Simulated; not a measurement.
RbCl:

```xyz
2
Lattice="3.9360 0.0000 0.0000 0.0000 3.9360 0.0000 0.0000 0.0000 3.9360" Properties=species:S:1:pos:R:3 pbc="T T T"
Rb    0.0000    0.0000    0.0000
Cl    1.9680    1.9680    1.9680
```

Measurements of this composition are mostly on another form, of space group No. 225.

Base run:

| Item | Value |
| --- | --- |
| Program | unnamed code |
| Functional | PBEsol |
| Potentials or basis | built-in PAW |
| Cutoff | 420 eV (not typed: the program's choice for these potentials) |
| k mesh | 7 × 7 × 7 |
| Occupations | fermi-dirac, width 0.05 eV |
| Spin | no spin polarisation |

Its results: band gap on the k mesh 4.79 eV, indirect (least direct gap 4.87 eV); pressure -0.7 GPa.

Q: After a change of settings the same cell gave: band gap on the k mesh 5.26 eV, indirect (least direct gap 5.33 eV); pressure 2.4 GPa. Which change was it?
A. functional from PBEsol to r2SCAN; cutoff from 420 eV (not typed: the program's choice for these potentials) to 500 eV (not typed: the program's choice for these potentials)
B. functional from PBEsol to revPBE
C. functional from PBEsol to LDA
D. functional from PBEsol to BLYP

A: B.

revPBE binds less tightly than PBEsol, so the same cell stands under more pressure.

Caveats: the PAW data sets come from PBE, with cores solved anew for the run's functional, which leaves a small shift of forces and pressure.

Time and hardware: 7 timed runs behind this (inputs of 2 atoms) took 1.3 to 2.8 s of wall time each (median 1.4 s), on 2 threads of Arm Neoverse V2. For example: LDA band structure, 1.3 s; PBEsol band structure, 1.3 s; PBE band structure, 1.6 s; r2SCAN band structure, 2.8 s. The times give a sense of scale, and aren't a controlled comparison. The hosts were shared, so the times are rough. The program was a development build.
